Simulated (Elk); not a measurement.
# InPd (Pm-3m) in Elk: reference runs

How does InPd come out in PBE? The cell is run as given and disturbed, and energy against volume gives the equilibrium volume and stiffness.

Program: Elk 11.2.3 (patched build). These are calculated values, not measurements. Logs are shortened: lines on timing, memory, paths and dates and some standing lists are left out, and cuts for length are marked.

### Step 1. The crystal as given

It takes space group Pm-3m (No. 221, cubic). Conventional cell: a = 3.272 Å, b = 3.272 Å, c = 3.272 Å, α = 90.00°, β = 90.00°, γ = 90.00°. In (site symmetry m-3m) is surrounded by 8 Pd at 2.83 Å. Pd (site symmetry m-3m) is surrounded by 8 In at 2.83 Å.

The cell comes from a database or a generator and needn't be the stable form of this composition.

### Step 2. Single point, PBE

Input file elk.in:

```
tasks
  0
  33
  43
  53

xctype
  20

rgkmax
  10.0

gmaxvr
  20.0

lmaxapw
  10

lmaxo
  8

nrmtscf
  1.5

nxlo
  2

lorbcnd
  .true.

nempty
  8

epspot
  1e-06

epsengy
  1e-05

maxscl
  120

stype
  3

swidth
  0.001837466

tforce
  .true.

plot3d
  0 0 0
  1 0 0
  0 1 0
  0 0 1
  17 17 17

tshift
  .false.

sppath
  './'

avec
  6.18296614553 0.00000000000 0.00000000000
  0.00000000000 6.18296614553 0.00000000000
  0.00000000000 0.00000000000 6.18296614553

atoms
  2
  'In.in'
  1
  0.0000000000 0.0000000000 0.0000000000   0.000 0.000 0.000
  'Pd.in'
  1
  0.5000000000 0.5000000000 0.5000000000   0.000 0.000 0.000

ngridk
  8 8 8
```

Input file In.in:

```
 'In'                                       : spsymb
 'indium'                                   : spname
  -49.0000                                  : spzn
   209300.4102                              : spmass
  0.285714E-06    2.5100    54.7600    600    : rminsp, rmt, rmaxsp, nrmt
  16                                        : nstsp
   1   0   1   2.00000  T                   : nsp, lsp, ksp, occsp, spcore
   2   0   1   2.00000  T
   2   1   1   2.00000  T
   2   1   2   4.00000  T
   3   0   1   2.00000  T
   3   1   1   2.00000  T
   3   1   2   4.00000  T
   3   2   2   4.00000  T
   3   2   3   6.00000  T
   4   0   1   2.00000  T
   4   1   1   2.00000  F
   4   1   2   4.00000  F
   4   2   2   4.00000  F
   4   2   3   6.00000  F
   5   0   1   2.00000  F
   5   1   1   1.00000  F
   1                                        : apword
    0.1500   0  F                           : apwe0, apwdm, apwve
   0                                        : nlx
   5                                        : nlorb
   0   2                                    : lorbl, lorbord
    0.1500   0  F                           : lorbe0, lorbdm, lorbve
    0.1500   1  F
   1   2                                    : lorbl, lorbord
    0.1500   0  F                           : lorbe0, lorbdm, lorbve
    0.1500   1  F
   2   2                                    : lorbl, lorbord
    0.1500   0  F                           : lorbe0, lorbdm, lorbve
    0.1500   1  F
   1   2                                    : lorbl, lorbord
    0.1500   0  F                           : lorbe0, lorbdm, lorbve
   -2.7840   0  T
   2   2                                    : lorbl, lorbord
    0.1500   0  F                           : lorbe0, lorbdm, lorbve
   -0.6687   0  T
```

Input file Pd.in:

```
 'Pd'                                       : spsymb
 'palladium'                                : spname
  -46.0000                                  : spzn
   193991.7927                              : spmass
  0.294884E-06    2.5100    40.2224    500    : rminsp, rmt, rmaxsp, nrmt
  14                                        : nstsp
   1   0   1   2.00000  T                   : nsp, lsp, ksp, occsp, spcore
   2   0   1   2.00000  T
   2   1   1   2.00000  T
   2   1   2   4.00000  T
   3   0   1   2.00000  T
   3   1   1   2.00000  T
   3   1   2   4.00000  T
   3   2   2   4.00000  T
   3   2   3   6.00000  T
   4   0   1   2.00000  F
   4   1   1   2.00000  F
   4   1   2   4.00000  F
   4   2   2   4.00000  F
   4   2   3   6.00000  F
   1                                        : apword
    0.1500   0  F                           : apwe0, apwdm, apwve
   0                                        : nlx
   6                                        : nlorb
   0   2                                    : lorbl, lorbord
    0.1500   0  F                           : lorbe0, lorbdm, lorbve
    0.1500   1  F
   1   2                                    : lorbl, lorbord
    0.1500   0  F                           : lorbe0, lorbdm, lorbve
    0.1500   1  F
   2   2                                    : lorbl, lorbord
    0.1500   0  F                           : lorbe0, lorbdm, lorbve
    0.1500   1  F
   0   2                                    : lorbl, lorbord
    0.1500   0  F                           : lorbe0, lorbdm, lorbve
   -3.1379   0  T
   1   2                                    : lorbl, lorbord
    0.1500   0  F                           : lorbe0, lorbdm, lorbve
   -1.8352   0  T
   2   2                                    : lorbl, lorbord
    0.1500   0  F                           : lorbe0, lorbdm, lorbve
   -0.1522   0  T
```

Potentials or basis: APW+lo converged.

Launch:

```console
$ OMP_NUM_THREADS=2 elk
```

INFO.OUT:

```text
┌─────────────────────────┐
│ Elk code version 11.2.3 │
└─────────────────────────┘

All units are atomic (Hartree, Bohr, etc.)

┌─────────────────────────────────────────────────┐
│ Ground-state run starting from atomic densities │
└─────────────────────────────────────────────────┘

Lattice vectors :
   6.182966146       0.000000000       0.000000000
   0.000000000       6.182966146       0.000000000
   0.000000000       0.000000000       6.182966146

Reciprocal lattice vectors :
   1.016208913       0.000000000       0.000000000
   0.000000000       1.016208913       0.000000000
   0.000000000       0.000000000       1.016208913

Unit cell volume      :    236.3690478
Brillouin zone volume :    1.049419185

Muffin-tin inner radius fraction :   0.1000000000E-01

Nuclei treated as point charges

Species : 1 (In)
 parameters loaded from : In.in
 name : indium
 nuclear charge    :   -49.00000000
 electronic charge :    49.00000000
 atomic mass :    209300.4102
 muffin-tin radius :    2.510000000
 number of radial points in muffin-tin :    897
 inner part over the whole radius :   0.9943673128E-02
 number on inner part of muffin-tin    :    645
 approximate nuclear radius :   0.8768807633E-04
 number of mesh points to nuclear radius :    336
 atomic positions (lattice), magnetic fields (Cartesian) :
  1 :   0.00000000  0.00000000  0.00000000    0.00000000  0.00000000  0.00000000

Species : 2 (Pd)
 parameters loaded from : Pd.in
 name : palladium
 nuclear charge    :   -46.00000000
 electronic charge :    46.00000000
 atomic mass :    193991.7927
 muffin-tin radius :    2.510000000
 number of radial points in muffin-tin :    749
 inner part over the whole radius :   0.9896187307E-02
 number on inner part of muffin-tin    :    538
 approximate nuclear radius :   0.8586907259E-04
 number of mesh points to nuclear radius :    279
 atomic positions (lattice), magnetic fields (Cartesian) :
  1 :   0.50000000  0.50000000  0.50000000    0.00000000  0.00000000  0.00000000

Total number of atoms per unit cell :    2
Total muffin-tin volume :    132.4767818
 ratio of muffin-tin to unit cell volume :   0.5604658606

Spin treatment :
 spin-unpolarised

Number of Bravais lattice symmetries :   48
Number of crystal symmetries         :   48
Crystal has inversion symmetry
Real symmetric eigensolver will be used

k-point grid :      8     8     8
k-point offset :    0.000000000       0.000000000       0.000000000
k-point set is reduced with full crystal symmetry group
Total number of k-points :       35

Muffin-tin radius times maximum |G+k| :    10.00000000
 using average radius
Maximum |G+k| for APW functions       :    3.984063745
Maximum (1/2)|G+k|²                   :    7.936381962
Maximum |G| for potential and density :    20.00000000
Constant for pseudocharge density :   13
 order of it for each species :   20  20
 order of it for pair densities of each species (exact exchange by exxq0 0: 22) :   19  19
Radial integration step length :    1

G-vector grid sizes :     40    40    40
Number of G-vectors :    31919

Maximum angular momentum used for
 APW functions            :   10
 outer part of muffin-tin :    8
 inner part of muffin-tin :    2

Total nuclear charge    :   -95.00000000
Total core charge       :    58.00000000
Total valence charge    :    37.00000000
Total excess charge     :    0.000000000
Total electronic charge :    95.00000000

Effective Wigner radius, rₛ :   0.8406066029

Number of empty states         :     16
Total number of valence states :     35
Total number of core states    :     58

Conduction state local-orbitals added automatically
Third-order local-orbitals added for an l without core states : F
Total number of local-orbitals :    229

Exchange-correlation functional :     20     0     0
 Perdew-Burke-Ernzerhof, Phys. Rev. Lett. 77, 3865 (1996)
 gradient requirement :    1
 generalised gradient approximation (GGA)

Smearing type :    3
[... 16 lines left out ...]

Energies :
 Fermi                       :     0.21459110478356
 sum of occupied eigenvalues :     -6561.3341987246
 electron kinetic            :      11441.542162361
 core electron kinetic       :      11068.996881490
 Coulomb                     :     -22068.791352684
 Coulomb potential           :     -17614.233449098
 nuclear-nuclear             :     -1328.7473747191
 electron-nuclear            :     -23901.805696983
 Madelung                    :     -13261.674628135
 xc potential                :     -388.64291198802
 exchange                    :     -298.43569541425
 correlation                 :     -5.1194898707545
 electron entropic           :    -0.50300522934348E-03
 total energy                :     -10930.804878613

Density of states at Fermi energy :    46.49918187
 (states/Hartree/unit cell)

Estimated indirect band gap :   0.4092872301E-02
 from k-point 23 to k-point 21
Estimated direct band gap   :   0.2304136234E-01
 at k-point 33

Charges :
 core                        :    58.00000000
 valence                     :    37.00000000
 interstitial                :    3.334518829
 muffin-tins (core leakage)
  species : 1 (In)
   atom 1                    :    47.45778278     (  0.2213090584E-03)
  species : 2 (Pd)
   atom 1                    :    44.20769839     ( -0.2341337485E-05)
 total in muffin-tins        :    91.66548117
 total calculated charge     :    94.99990433
 total charge                :    95.00000000
 error                       :   0.9566754565E-04

┌─────────────────┐
│ Loop number : 2 │
└─────────────────┘

Energies :
 Fermi                       :     0.21421305948676
 sum of occupied eigenvalues :     -6561.3933608552
 electron kinetic            :      11441.558573376
 core electron kinetic       :      11068.870748994
 Coulomb                     :     -22069.181734491
 Coulomb potential           :     -17613.884686034
 nuclear-nuclear             :     -1328.7473747191
 electron-nuclear            :     -23902.951486960
 Madelung                    :     -13262.239391474
 xc potential                :     -389.06724819660
 exchange                    :     -298.46687308310
 correlation                 :     -5.1194740493191
 electron entropic           :    -0.50723150164568E-03
 total energy                :     -10931.210015480

Density of states at Fermi energy :    47.69471261
 (states/Hartree/unit cell)

Estimated indirect band gap :   0.3103664231E-02
 from k-point 33 to k-point 21
Estimated direct band gap   :   0.2232890971E-01
 at k-point 33

Charges :
 core                        :    58.00000000
 valence                     :    37.00000000
 interstitial                :    3.315169228
 muffin-tins (core leakage)
  species : 1 (In)
   atom 1                    :    47.44216230     (  0.2212872173E-03)
  species : 2 (Pd)
   atom 1                    :    44.24266847     ( -0.2341371687E-05)
 total in muffin-tins        :    91.68483077
 total calculated charge     :    94.99990383
 total charge                :    95.00000000
 error                       :   0.9616891143E-04

RMS change in Kohn-Sham potential (target) :   0.2664723628     (  0.1000000000E-05)
Absolute change in total energy (target)   :   0.4051368669     (  0.1000000000E-04)

[... 12 loops left out; their totals and residuals stand in TOTENERGY.OUT and RMSDVS.OUT ...]

┌──────────────────┐
│ Loop number : 15 │
└──────────────────┘

Energies :
 Fermi                       :     0.35192630486482
 sum of occupied eigenvalues :     -6549.4758549466
 electron kinetic            :      11451.303032004
 core electron kinetic       :      11068.422126907
 Coulomb                     :     -22077.326953231
 Coulomb potential           :     -17603.746611718
 nuclear-nuclear             :     -1328.7473747191
 electron-nuclear            :     -23929.223700108
 Madelung                    :     -13275.453647372
 xc potential                :     -397.03227523290
 exchange                    :     -299.20436426804
 correlation                 :     -5.1192925636416
 electron entropic           :    -0.37282690510788E-03
 total energy                :     -10930.347950885

Density of states at Fermi energy :    37.10025882
 (states/Hartree/unit cell)

Estimated indirect band gap :   0.1241902747E-02
 from k-point 23 to k-point 35
Estimated direct band gap   :   0.5828404661E-01
 at k-point 35

Charges :
 core                        :    58.00000000
 valence                     :    37.00000000
 interstitial                :    2.844767390
 muffin-tins (core leakage)
  species : 1 (In)
   atom 1                    :    47.21465717     (  0.2137394442E-03)
  species : 2 (Pd)
   atom 1                    :    44.94057544     ( -0.2341880450E-05)
 total in muffin-tins        :    92.15523261
 total calculated charge     :    94.99989711
 total charge                :    95.00000000
 error                       :   0.1028948109E-03

RMS change in Kohn-Sham potential (target) :   0.9617108592E-06 (  0.1000000000E-05)
Absolute change in total energy (target)   :   0.3534252755E-05 (  0.1000000000E-04)

Convergence targets achieved

┌──────────────────┐
│ Loop number : 16 │
└──────────────────┘

Energies :
 Fermi                       :     0.35192619917890
 sum of occupied eigenvalues :     -6549.4758582712
 electron kinetic            :      11451.303012025
 core electron kinetic       :      11068.422123723
 Coulomb                     :     -22077.326939296
 Coulomb potential           :     -17603.746623552
 nuclear-nuclear             :     -1328.7473747191
 electron-nuclear            :     -23929.223659347
 Madelung                    :     -13275.453627520
 xc potential                :     -397.03224674462
 exchange                    :     -299.20436313659
 correlation                 :     -5.1192925508592
 electron entropic           :    -0.37282699730601E-03
 total energy                :     -10930.347955785

Density of states at Fermi energy :    37.10027218
 (states/Hartree/unit cell)

Estimated indirect band gap :   0.1241828279E-02
 from k-point 23 to k-point 35
Estimated direct band gap   :   0.5828392194E-01
 at k-point 35

Charges :
 core                        :    58.00000000
 valence                     :    37.00000000
 interstitial                :    2.844767779
 muffin-tins (core leakage)
  species : 1 (In)
   atom 1                    :    47.21465751     (  0.2137394255E-03)
  species : 2 (Pd)
   atom 1                    :    44.94057471     ( -0.2341878435E-05)
 total in muffin-tins        :    92.15523222
 total calculated charge     :    94.99989711
 total charge                :    95.00000000
 error                       :   0.1028947817E-03

┌──────────────────────────────┐
│ Self-consistent loop stopped │
└──────────────────────────────┘

Warning : core states of species 1 leak from the muffin-tin :   0.2137394255E-03

Wrote STATE.OUT

Warning : forces can be off the total's slope at a low rgkmax or by a GGA

Forces :
 species :    1 (In)
  atom :    1
   Hellmann-Feynman          :     0.00000000    0.00000000    0.00000000
   IBS                       :     0.00000000    0.00000000    0.00000000
   total force               :     0.00000000    0.00000000    0.00000000
   total magnitude           :     0.00000000
 species :    2 (Pd)
  atom :    1
   Hellmann-Feynman          :    -0.00000000    0.00000000    0.00000000
   IBS                       :     0.00000000    0.00000000    0.00000000
   total force               :    -0.00000000    0.00000000    0.00000000
   total magnitude           :     0.00000000
```

It took 36 s on 2 threads of Arm Neoverse V2, shared host; peak memory 0.16 GiB.

Results:

- Free energy: -297429.9200 eV
- Band gap on the k mesh: none (metal or under the smearing width)
- Density of states at the Fermi level: 1.36 states/eV per cell

Levels at points of the mesh, in eV from the Fermi level:
```csv
k point,band 17,band 18,band 19,band 20,band 21,band 22
"(0.00, 0.00, 0.00)",-2.19,-2.19,4.31,4.31,4.31,9.52
"(0.50, 0.00, 0.00)",-3.17,-2.26,-1.03,9.65,9.65,9.96
"(0.50, 0.50, 0.00)",-2.23,-2.23,-1.61,1.54,2.56,9.56
"(0.50, 0.50, 0.50)",-1.57,0.01,3.88,3.88,3.88,4.48
```

Caveat: some core charge leaks from the spheres.

### Step 3. Equation of state, PBE, 16.46 Å³/atom (volume scaled by 0.94)

elk.in: that of step 2 with these lines changed.

```diff
@@ -2,5 +2,2 @@
   0
-  33
-  43
-  53
 
@@ -51,12 +48,2 @@
 
-plot3d
-  0 0 0
-  1 0 0
-  0 1 0
-  0 0 1
-  17 17 17
-
-tshift
-  .false.
-
 sppath
@@ -65,5 +52,5 @@
 avec
-  6.18296614553 0.00000000000 0.00000000000
-  0.00000000000 6.18296614553 0.00000000000
-  0.00000000000 0.00000000000 6.18296614553
+  6.05674774681 0.00000000000 0.00000000000
+  0.00000000000 6.05674774681 0.00000000000
+  0.00000000000 0.00000000000 6.05674774681
```

In.in is that of step 2.

Pd.in is that of step 2.

Potentials or basis: APW+lo converged.

Launch:

```console
$ OMP_NUM_THREADS=2 elk
```

Run time: 30 s. Hardware: 2 threads of Arm Neoverse V2, shared host; peak memory 0.15 GiB.

It converged, with:

```yaml
Free_energy: -297429.8131 eV
Band_gap_on_the_k_mesh: none (metal or under the smearing width)
Density_of_states_at_the_Fermi_level: 1.32 states/eV per cell
```

Caveat: some core charge leaks from the spheres.

### Step 4. Equation of state, PBE, 16.81 Å³/atom (volume scaled by 0.96)

elk.in: that of step 3 with these lines changed.

```diff
@@ -52,5 +52,5 @@
 avec
-  6.05674774681 0.00000000000 0.00000000000
-  0.00000000000 6.05674774681 0.00000000000
-  0.00000000000 0.00000000000 6.05674774681
+  6.09940230531 0.00000000000 0.00000000000
+  0.00000000000 6.09940230531 0.00000000000
+  0.00000000000 0.00000000000 6.09940230531
```

In.in is that of step 3.

Pd.in is that of step 3.

Launch:

```console
$ OMP_NUM_THREADS=2 elk
```

Wall time 31 s (2 threads of Arm Neoverse V2, shared host); peak memory 0.15 GiB.

Results (log left out):

| Property | Result |
| --- | --- |
| Free energy | -297429.8633 eV |
| Band gap on the k mesh | none (metal or under the smearing width) |
| Density of states at the Fermi level | 1.34 states/eV per cell |

Caveat: some core charge leaks from the spheres.

### Step 5. Equation of state, PBE, 17.16 Å³/atom (volume scaled by 0.98)

elk.in: that of step 4 with these lines changed.

```diff
@@ -52,5 +52,5 @@
 avec
-  6.09940230531 0.00000000000 0.00000000000
-  0.00000000000 6.09940230531 0.00000000000
-  0.00000000000 0.00000000000 6.09940230531
+  6.14146847812 0.00000000000 0.00000000000
+  0.00000000000 6.14146847812 0.00000000000
+  0.00000000000 0.00000000000 6.14146847812
```

In.in is that of step 4.

Pd.in is that of step 4.

Launch:

```console
$ OMP_NUM_THREADS=2 elk
```

It took 30 s on 2 threads of Arm Neoverse V2, shared host; peak memory 0.16 GiB.

The run converged. Its results:

| Quantity | Value |
| --- | --- |
| Free energy | -297429.8983 eV |
| Band gap on the k mesh | none (metal or under the smearing width) |
| Density of states at the Fermi level | 1.35 states/eV per cell |

Caveat: some core charge leaks from the spheres.

### Step 6. Equation of state, PBE, 17.86 Å³/atom (volume scaled by 1.02)

elk.in: that of step 5 with these lines changed.

```diff
@@ -52,5 +52,5 @@
 avec
-  6.14146847812 0.00000000000 0.00000000000
-  0.00000000000 6.14146847812 0.00000000000
-  0.00000000000 0.00000000000 6.14146847812
+  6.22391413451 0.00000000000 0.00000000000
+  0.00000000000 6.22391413451 0.00000000000
+  0.00000000000 0.00000000000 6.22391413451
```

In.in is that of step 5.

Pd.in is that of step 5.

Potentials or basis: APW+lo converged.

Launch:

```console
$ OMP_NUM_THREADS=2 elk
```

It took 30 s on 2 threads of Arm Neoverse V2, shared host; peak memory 0.16 GiB.

Results (log left out):

| Item | Value |
| --- | --- |
| Free energy | -297429.9302 eV |
| Band gap on the k mesh | none (metal or under the smearing width) |
| Density of states at the Fermi level | 1.35 states/eV per cell |

Caveat: some core charge leaks from the spheres.

[end of part 1 of 2]
